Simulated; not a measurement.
MgSe: the effect of functional

Crystal: MgSe.

```xyz
4
Lattice="4.2770 0.0000 0.0000 -2.1385 3.7040 0.0000 0.0000 0.0000 6.9064" Properties=species:S:1:pos:R:3 pbc="T T T"
Se    0.0000    2.4693    2.6016
Se    2.1385    1.2347    6.0548
Mg    0.0000    2.4693    6.8948
Mg    2.1385    1.2347    3.4416
```

The cell comes from a database or a generator and needn't be the stable form of this composition.

The cell isn't the ideal one: volume scaled by 1.04.

Alike in all runs:

| Item | Value |
| --- | --- |
| Program | unnamed code |
| Task | single point |
| Potentials or basis | built-in PAW |
| k mesh | 7 × 7 × 4 |
| Occupations | fermi-dirac, width 0.05 eV |
| Spin | no spin polarisation |

| functional | cutoff | gap on the mesh (eV) | pressure (GPa) |
| --- | --- | --- | --- |
| LDA | 420 eV (not typed: the program's choice for these potentials) | 2.23 | -3.4 |
| PBEsol | 420 eV (not typed: the program's choice for these potentials) | ? | ? |
| r2SCAN | 500 eV (not typed: the program's choice for these potentials) | 3.18 | -1.8 |

Task: What does the run with functional PBEsol give?

Result: gap on the mesh 2.36 eV; pressure -1.9 GPa.

Caveats: odd divisions of the mesh miss points on the zone boundary, where band edges often lie, so the gap on the mesh can be too wide; the PAW data sets come from PBE, with cores solved anew for the run's functional, which leaves a small shift of forces and pressure.

Runs at the PBE level aren't shown here.

Wall-clock times with 4 atoms in the input: LDA single point, 3.8 s; PBEsol single point, 3.8 s; r2SCAN single point, 11 s. They ran on one thread of Intel Xeon at 2.3 GHz. Launch command: `dft run input.yaml --threads 1 --pin off --max-ram 3584MiB --backend cpu --events-out ev --progress --plain --runs-dir out`. Each time covers all that its run computed. The hosts were shared with other jobs. The program was a development build.
